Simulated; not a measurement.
# What a change of settings does to a run on LiHg

The cell is the one relaxed in the Materials Project (mp-2012), not relaxed further here; entries there can be hypothetical.

First run: DFT, r2SCAN, all-electron PAW with datasets made for the crystal, scalar-relativistic.

Command: `dft run input.yaml --threads 1 --pin off --max-ram 2048MiB --backend cpu --events-out ev --progress --plain --runs-dir out` The run took 10 s on 1 thread of Intel(R) Xeon(R) 6975P-C (Granite Rapids), on a shared host, peak memory 0.54 GiB.

```yaml
crystal:
  lattice:
    - [3.3013319, 0.0, 0.0]
    - [0.0, 3.3013319, 0.0]
    - [0.0, 0.0, 3.3013319]
  atoms:
    - { symbol: Li, position: [0.5, 0.5, 0.5] }
    - { symbol: Hg, position: [0.0, 0.0, 0.0] }
kpoints:
  mp_grid: { grid: [10, 10, 10] }
  band_path:
    path:
      - [0.0, 0.0, 0.0]
      - [0.0, 0.5, 0.0]
      - [0.5, 0.5, 0.0]
      - [0.0, 0.0, 0.0]
      - [0.5, 0.5, 0.5]
      - [0.0, 0.5, 0.0]
      - [0.5, 0.5, 0.5]
      - [0.5, 0.5, 0.0]
    npoints: 8
scf:
  occupations: { method: fermi_dirac, width: 0.05 }
hamiltonian:
  xc: r2scan
  pseudopotentials: { kind: all_electron, datasets: crystal }
output:
  forces: true
  stress: true
  eigenvalues: true
  efg: { contact_densities: true }
```

Result: converged; pressure -0.38 GPa; 11 SCF iterations.

No spin–orbit coupling, which matters for the heavy atoms here.

The input is then changed:

```diff
@@ -8,5 +8,5 @@
     - { symbol: Hg, position: [0.0, 0.0, 0.0] }
 kpoints:
-  mp_grid: { grid: [10, 10, 10] }
+  mp_grid: { grid: [10, 10, 10], shift: [0.5, 0.5, 0.5] }
   band_path:
     path:
@@ -23,5 +23,5 @@
   occupations: { method: fermi_dirac, width: 0.05 }
 hamiltonian:
-  xc: r2scan
+  xc: pbesol
   pseudopotentials: { kind: all_electron, datasets: crystal }
 output:
```

Task: Predict the outcome of the changed run.

Result: It converged; pressure -1.16 GPa; 7 SCF iterations.
